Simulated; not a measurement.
Input for the program (plane-wave DFT, PAW):

```yaml
crystal:
  lattice:
    - [2.7378722329, 0.0, 0.0]
    - [-1.3689361165, 2.371066906, 0.0]
    - [0.0, 0.0, 3.1265872515]
  atoms:
    - { symbol: Be, position: [0.0, 0.0, 0.0] }
    - { symbol: B, position: [0.3333333333, 0.6666666667, 0.5] }
    - { symbol: B, position: [0.6666666667, 0.3333333333, 0.5] }
basis:
  ecutwfc: 420
kpoints:
  mp_grid: { grid: [18, 18, 14] }
hamiltonian:
  xc: pbesol
scf:
  occupations: { method: gaussian, width: 0.1 }
output:
  forces: true
  stress: true
  eigenvalues: true
  write_density: true
  write_potential: true
  elf: true
  volumetric_format: npy
```

Run as
```bash
dft run input.yaml --threads 1 --pin off --max-ram 1331MiB --backend cpu --events-out ev --progress --plain --runs-dir out
```

All numbers below come from an electronic-structure code, DFT PBEsol, scalar-relativistic, plane waves, PAW.

From the run's log, abridged:

```
Pseudopotentials: kind: paw
Pseudopotential: Be, paw, valence charge 2, recommended cutoff 420 eV (normal)
Pseudopotential: B, paw, valence charge 3, recommended cutoff 420 eV (normal)
Functional definition: PBEsol
Crystal: 3 atoms, lattice volume = 20.297 Å³
Basis set: ecut = 420 eV, 401 PW (Γ), exchange–correlation on 40×40×48 points (8 copies of the dense FFT grid, shifted against one another)
Bands: 8, of which v1, the nominal top of the filled ones, is band 4 counted from 1 (3 counted from 0)
Symmetry: 24 space group operations
Space group: P6/mmm (ITA 191), of the structure as read, at distance tolerance 2.7e-5 Å
k-points: 296 of 4536
Initial density: superposition of atomic densities (neutral atoms: chi_scale 0, normalization atom), corrected by the library's trained network
Initial wavefunctions: pseudopotential atomic-orbital guess
Functional: x = pbesol(κ = 0.804, μ = 0.12345679), c = pbesol(β = 0.046)
SCF iter   1: F=—  HF=-394.824327 eV  |F-HF|=—  |Δ(HF+E_count)|=         —  Δρ=6.52e-3  dr2=1.10e-2  ethr=1.77e-3  ⟨swp⟩=5.3  Hψ=17952  notcnv=0
SCF iter   2: F=—  HF=-394.821524 eV  |F-HF|=—  |Δ(HF+E_count)|=   2.80e-3  Δρ=3.43e-3  dr2=2.97e-3  ethr=1.38e-4  ⟨swp⟩=1.0  Hψ=4736  notcnv=0
SCF iter   3: F=—  HF=-394.820622 eV  |F-HF|=—  |Δ(HF+E_count)|=   9.03e-4  Δρ=2.02e-4  dr2=3.66e-6  ethr=3.72e-5  ⟨swp⟩=2.5  Hψ=3412  notcnv=0
SCF iter   4: F=—  HF=-394.820628 eV  |F-HF|=—  |Δ(HF+E_count)|=   6.12e-6  Δρ=2.51e-5  dr2=9.57e-8  ethr=4.58e-8  ⟨swp⟩=1.6  Hψ=2572  notcnv=0
SCF iter   5: F=-394.820628 eV  HF=-394.820628 eV  |F-HF|=5.62e-9  |Δ(HF+E_count)|=   1.84e-8  Δρ=4.61e-6  dr2=7.25e-9  ethr=1.20e-9  ⟨swp⟩=2.3  Hψ=3249  notcnv=0
SCF iter   6: F=-394.820628 eV  HF=-394.820628 eV  |F-HF|=2.05e-12  |Δ(HF+E_count)|=   2.34e-9  Δρ=4.58e-7  dr2=1.42e-11  ethr=9.07e-11  ⟨swp⟩=4.8  Hψ=11295  notcnv=0
SCF 1 converged in 6 iterations: F = -394.820628 eV  dr2 = 1.42e-11
SCF converged after 6 iterations
Free energy (F): -394.820628 eV
Harris-Foulkes:  -394.820628 eV  (|F-HF|=2.05e-12)
Internal energy: -394.817954 eV  (E = F + TS)
E sigma→0 (E₀):  -394.819291 eV
Entropy (-TS):   -0.002674 eV (-0.891 meV/atom)
Fermi energy:    9.929244 eV
--- Per-component energies (eV) ---
  E_band       = 31.456996
  E_kinetic    = 125.986552
  E_local      = -52.626308  (includes V_loc(G=0)·N_el)
  E_nonlocal   = 28.754699
  E_hartree    = 18.323171
  E_xc         = -86.089340
  E_vxc        = -100.224555  (∫ρ·V_xc dr)
  E_paw        = -208.491161  (= ΣΔE_a)
  E_vpaw       = -7.079715  (= ΣTr[D̂ρ^β])
  E_aug_tail   = -0.000009  (compensation charges beyond the density's cutoff)
  E_ewald      = -220.714511
  E_core_change = 0.038953  (= ΣΔE_core)
  E_smearing   = -0.002674  (= −TS)
--- Forces (eV/Å), atoms counted from 1 ---
  atom   1  Be     0.00000000     0.00000000     0.00000000
  atom   2  B      0.00000000     0.00000000     0.00000000
  atom   3  B      0.00000000     0.00000000     0.00000000
--- Stress (GPa, compression-positive) ---
       51.378479       0.000000       0.000000
        0.000000      51.378479       0.000000
        0.000000       0.000000     -24.984547
  P = ⅓ Tr σ = 25.9241 GPa (259.241 kbar)
--- Band table (eV; the first three rows and the last of 296) ---
  k-point 0: bands = ["-4.8412", "5.3583", "10.8322", "10.8322", "12.3936", "15.9050", "15.9050", "23.1462"]
  k-point 1: bands = ["-4.7893", "4.9906", "10.8519", "10.8519", "12.8940", "15.9764", "15.9764", "22.8233"]
  k-point 2: bands = ["-4.6354", "4.1144", "10.9073", "10.9073", "14.1644", "16.1898", "16.1898", "22.3499"]
  k-point 295: bands = ["2.5231", "3.4638", "3.4638", "6.3844", "6.3844", "12.2298", "20.9187", "24.3056"]
```

Self-consistency was reached.

Time and hardware: the PBEsol single point behind this (3 atoms in its input) needed 7.6 s on one thread (processor not recorded). The program was a development build.
